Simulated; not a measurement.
## NbN: input and output of an SCF run

System: NbN, a measured crystal structure (space group P-6m2); the cell holds 2 atoms. The computed pressure is over 10 GPa in size, so the cell is far from the computed equilibrium volume (the chosen U may not suit it). Source: COD entry 1539262; it may be a high-temperature, high-pressure or metastable form.

Method: DFT, r2SCAN+U, PAW, plane waves, scalar-relativistic.

Input:

```yaml
crystal:
  lattice:
    - [2.93999797, 0.0, 0.0]
    - [-1.46999899, 2.54611293, 0.0]
    - [0.0, 0.0, 2.79]
  atoms:
    - { symbol: Nb, position: [0.0, 0.0, 0.5] }
    - { symbol: "N", position: [0.66666667, 0.33333333, 0.0] }
magnetization:
  spin_polarized: true
  initial_magnetization: 0
  spin_locking: { lock_magnetization: hard }
hamiltonian:
  xc: r2scan
  pseudopotentials: { kind: paw }
  hubbard: { sites: [{ species: Nb, l: d, u_eff: 1.0 }] }
basis:
  ecutwfc: 500
kpoints:
  mp_grid: { grid: [9, 9, 8] }
scf:
  occupations: { method: fermi_dirac, width: 0.03 }
  lower_state_search: "off"
  max_iter: 150
output:
  forces: true
  stress: true
```

Program output, abridged:

```
Warning: output.stress: scf.convergence.dr2_threshold = 1e-7 eV (the SCF's general default) is looser than the 2e-10 eV advised for a printed stress (1e-10 eV for each atom of the cell: 2). [...]
Nb: projections on atomic orbitals take those of the free atom [Ar 3d10] 4s2 4p6 4d4 5s1, of charge +0.00 (hamiltonian.pseudopotentials.projection_atoms); the dataset's partial waves leave at most 4.9e-6 of an orbital's norm unspanned inside its sphere
N: projections on atomic orbitals take those of the free atom [He] 2s2 2p3, of charge +0.00 (hamiltonian.pseudopotentials.projection_atoms); the dataset's partial waves leave at most 9.3e-9 of an orbital's norm unspanned inside its sphere
Pseudopotentials: kind: paw
Pseudopotential: Nb, paw, valence charge 13, recommended cutoff 500 eV (meta_gga), Nb.paw
Pseudopotential: N, paw, valence charge 5, recommended cutoff 500 eV (meta_gga), N.paw
Functional definition: r2SCAN
Crystal: 2 atoms, lattice volume = 20.885 Å³
Basis set: ecut = 500 eV, 527 PW (Γ), exchange–correlation on 96×96×96 points (64 copies of the dense FFT grid, shifted against one another)
Bands: 13, of which v1, the nominal top of the filled ones, is band 9 counted from 1 (8 counted from 0)
Symmetry: 12 space group operations
Space group: P-6m2 (ITA 187), of the structure as read, at distance tolerance 2.8e-5 Å
k-points: 60 of 648 (time reversal used)
Non-local potential: Nb, projectors of the file, l = 0: 3, l = 1: 2, l = 2: 2, l = 3: 1
Non-local potential: N, projectors of the file, l = 0: 2, l = 1: 2, l = 2: 1
PAW frozen core: Nb, regenerated for the run's functional (the file was generated under x = pbe(κ = 0.804, μ = 0.2195149727645171), c = pbe(β = 0.06672455060314922))
PAW frozen core: N, regenerated for the run's functional (the file was generated under x = pbe(κ = 0.804, μ = 0.2195149727645171), c = pbe(β = 0.06672455060314922))
Initial density: superposition of atomic densities (chi_scale 0.1, normalization cell, long waves kept (reshape's long-wave potential 0.00 eV rms))
Initial wavefunctions: pseudopotential atomic-orbital guess
Functional: x = r2scan, c = r2scan; τ floored in thin density (d = 2e-4 eV/Å³)
SCF iter   1: F=—  HF=-4950.186353 eV  |F-HF|=—  |Δ(HF+E_count)|=         —  Δρ=5.20e-2 (↑5.20e-2 ↓5.20e-2)  dr2=2.77e0  dr2_τ=9.45e-2  dr2_m=0.00e0  M=0.000 μB ∫|m|=0.000 μB  β_m=0.30  ethr=3.10e-3  ⟨swp⟩=5.8  Hψ=4011  notcnv=0
preconditioner: auto → none  [insulator: Δε(μ)=0.307 eV  Ē_g=11.794 eV  σ=0.030 eV  W_gap=0.66  n_scr=8 (ndim 8)  ℏωp=25.7 eV  f_vac=0.000  D(μ)=0.24/eV (n_scr^D=0)  ε∞_Penn≈5.7]
SCF iter   2: F=—  HF=-4949.797525 eV  |F-HF|=—  |Δ(HF+E_count)|=   3.89e-1  Δρ=2.32e-2 (↑2.32e-2 ↓2.32e-2)  dr2=1.79e-1  dr2_τ=3.54e-2  dr2_m=0.00e0  M=0.000 μB ∫|m|=0.000 μB  β_m=0.32  ethr=3.10e-3  ⟨swp⟩=3.0  Hψ=1927  notcnv=0
SCF iter   3: F=—  HF=-4949.839590 eV  |F-HF|=—  |Δ(HF+E_count)|=   4.21e-2  Δρ=1.53e-2 (↑1.53e-2 ↓1.53e-2)  dr2=7.32e-2  dr2_τ=1.92e-3  dr2_m=0.00e0  M=0.000 μB ∫|m|=0.000 μB  β_m=0.58  ethr=9.93e-4  ⟨swp⟩=2.0  Hψ=1472  notcnv=0
SCF iter   4: F=—  HF=-4949.891658 eV  |F-HF|=—  |Δ(HF+E_count)|=   5.21e-2  Δρ=1.55e-3 (↑1.55e-3 ↓1.55e-3)  dr2=7.81e-4  dr2_τ=7.67e-5  dr2_m=0.00e0  M=0.000 μB ∫|m|=0.000 μB  β_m=0.62  ethr=4.06e-4  ⟨swp⟩=2.8  Hψ=1493  notcnv=0
SCF iter   5: F=—  HF=-4949.892433 eV  |F-HF|=—  |Δ(HF+E_count)|=   7.75e-4  Δρ=2.26e-4 (↑2.26e-4 ↓2.26e-4)  dr2=1.99e-5  dr2_τ=7.13e-7  dr2_m=0.00e0  M=0.000 μB ∫|m|=0.000 μB  β_m=0.70  ethr=4.34e-6  ⟨swp⟩=2.3  Hψ=1200  notcnv=0
SCF iter   6: F=—  HF=-4949.892446 eV  |F-HF|=—  |Δ(HF+E_count)|=   1.29e-5  Δρ=4.51e-5 (↑4.51e-5 ↓4.51e-5)  dr2=8.44e-7  dr2_τ=2.19e-8  dr2_m=0.00e0  M=0.000 μB ∫|m|=0.000 μB  β_m=0.79  ethr=1.10e-7  ⟨swp⟩=2.6  Hψ=1247  notcnv=0
SCF iter   7: F=-4949.892446 eV  HF=-4949.892446 eV  |F-HF|=1.23e-9  |Δ(HF+E_count)|=   7.26e-7  Δρ=4.36e-6 (↑4.36e-6 ↓4.36e-6)  dr2=9.91e-9  dr2_τ=2.01e-10  dr2_m=0.00e0  M=0.000 μB ∫|m|=0.000 μB  ethr=5.56e-10  ⟨swp⟩=4.3  Hψ=2622  notcnv=0
the last iteration of the SCF fills more bands at one k-point than at another: 9 at σ=↑ k=0 and 10 at σ=↑ k=3; 9 at σ=↓ k=0 and 10 at σ=↓ k=3 (a band counts as filled where it holds over half of its capacity, the bands of one level by their mean; [...]
SCF 1 converged in 7 iterations: F = -4949.892446 eV  dr2 = 9.91e-9
  greatest PAW one-centre occupation: 1.000 electrons in one spin orbital (limit 2), on the Nb atom at site 0 (counted from 0), in its partial waves of l = 0
SCF converged after 7 iterations
Stability checked in part: among states of this total moment the steps that led to this state did not find it unstable. No probe was made; neither looks for a lower state of another moment (fixed_total_moment; see scf.lower_state_search)
Magnetization: 0.0000 μB (9.0000 up, 9.0000 down)
Absolute magnetization: 0.0000 μB (∫|ρ↑−ρ↓|)
Spin contamination: 0.0000 ħ² per cell (⟨S²⟩ above its minimum at these occupations)
Per-site moments (μB) at R_I (Å): [(0.0, 0.9063), (0.0, 0.9063)]
Free energy (F): -4949.892446 eV
Harris-Foulkes:  -4949.892446 eV  (|F-HF|=1.23e-9)
Internal energy: -4949.891798 eV  (E = F + TS)
E sigma→0 (E₀):  -4949.892122 eV
Entropy (-TS):   -0.000649 eV (-0.324 meV/atom)
Fermi energy:    20.031599 (↑ 20.031599, ↓ 20.031599) eV
--- Per-component energies (eV) ---
  E_band       = -20.421107
  E_kinetic    = 530.933034
  E_local      = -725.101858  (includes V_loc(G=0)·N_el)
  E_nonlocal   = 162.396053
  E_hartree    = 221.515446
  E_xc         = -232.106797
  E_vxc        = -324.612136  (∫ρ·V_xc dr)
  E_hubbard    = 1.149630  (on-site DFT+U / exact-exchange correction)
  E_vhub       = 0.348266  (the Hubbard potential's part of the band-sum identity)
  E_paw        = -3218.495775  (= ΣΔE_a)
  E_vpaw       = -126.886449  (= ΣTr[D̂ρ^β])
  E_aug_tail   = 0.000022  (compensation charges beyond the density's cutoff)
  E_vtau       = 19.469330  (kinetic-family band-sum trace: ∫τ·v_τ [+ j·A + Jᵃ·Aᵃ] dr)
  E_ewald      = -1689.959557
  E_core_change = -0.221995  (= ΣΔE_core)
  E_smearing   = -0.000649  (= −TS)
  E_closure    = -0.000000  (closes the sum)
  Σ components = -4949.892446   (vs F -4949.892446, Δ=0.00e0)
--- Forces (eV/Å), atoms counted from 1 ---
  atom   1  Nb    -0.00000000     0.00000000    -0.00000000
  atom   2  N      0.00000000     0.00000000    -0.00000000
  max |Σ_I F_I| component: 6.29e-16 eV/Å
--- Stress (GPa, compression-positive) ---
        9.379898       0.000000       0.000000
       -0.000000       9.379898       0.000000
        0.000000       0.000000      29.122948
  P = ⅓ Tr σ = 15.9609 GPa (159.609 kbar)
```

A static U favours moments and orbital order; the result depends on U and need not be the measured state. For a metal this mesh leaves errors of several meV/atom.

The run took 2.5 s on 2 threads of Arm Neoverse V2 (shared host), peak memory 0.37 GiB.
